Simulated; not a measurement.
## What is wrong with this input? (NbP₂)

Someone meant to compute NbP₂ with r2SCAN, plane waves and PAW and wrote this input.

```yaml
crystal:
  lattice:
    - [4.4440017392, -1.6518649596, 0.0]
    - [4.4440017392, 1.6518649596, 0.0]
    - [-3.6822424675, 0.0, 6.6228937678]
  atoms:
    - { symbol: Nb, position: [0.84014981, 0.84014981, 0.79883344], spin: 2.0 }
    - { symbol: Nb, position: [0.15985019, 0.15985019, 0.20116656] }
    - { symbol: P, position: [0.59729157, 0.59729157, 0.90151873] }
    - { symbol: P, position: [0.40270843, 0.40270843, 0.09848127] }
    - { symbol: P, position: [0.13267672, 0.13267672, 0.52639047] }
    - { symbol: P, position: [0.86732328, 0.86732328, 0.47360953] }
basis:
  ecutwfc: 500
kpoints:
  mp_grid: { grid: [12, 12, 6] }
hamiltonian:
  xc: r2scan
scf:
  occupations: { method: gaussian, width: 0.1 }
output:
  forces: true
  stress: true
  eigenvalues: true
  populations: true
magnetization:
  spin_polarized: false
```

Command:

```bash
dft run input.yaml --threads 1 --pin off --max-ram 2560MiB --backend cpu --events-out ev --progress --plain --runs-dir out
```

The program printed:

```text
Error: inconsistent input (magnetization.spin_polarized): false but per-atom `spin:`, `per_species`, `initial_magnetization`, `magnetic_field`, or `spin_locking` is set
```

Problem. Why did this happen?

Solution. The fault is starting moments without spin polarisation. Moments need two spin channels. The cure is the moments removed, as this run is meant to be without spin (a magnetic crystal would need spin polarisation switched on instead).

Fix:

```diff
 crystal:
   atoms:
-    - { symbol: Nb, position: [0.84014981, 0.84014981, 0.79883344], spin: 2.0 }
+    - { symbol: Nb, position: [0.84014981, 0.84014981, 0.79883344] }
-magnetization:
-  spin_polarized: false
```

The mended run converges, with a pressure of -1.17 GPa, a largest force of 0.102 eV/Å, no gap.

Time of the mended run: 2.8 min on 1 thread of Intel(R) Xeon(R) Processor @ 2.50GHz (Skylake/Cascade Lake), with other jobs on the host, peak memory 1.1 GiB.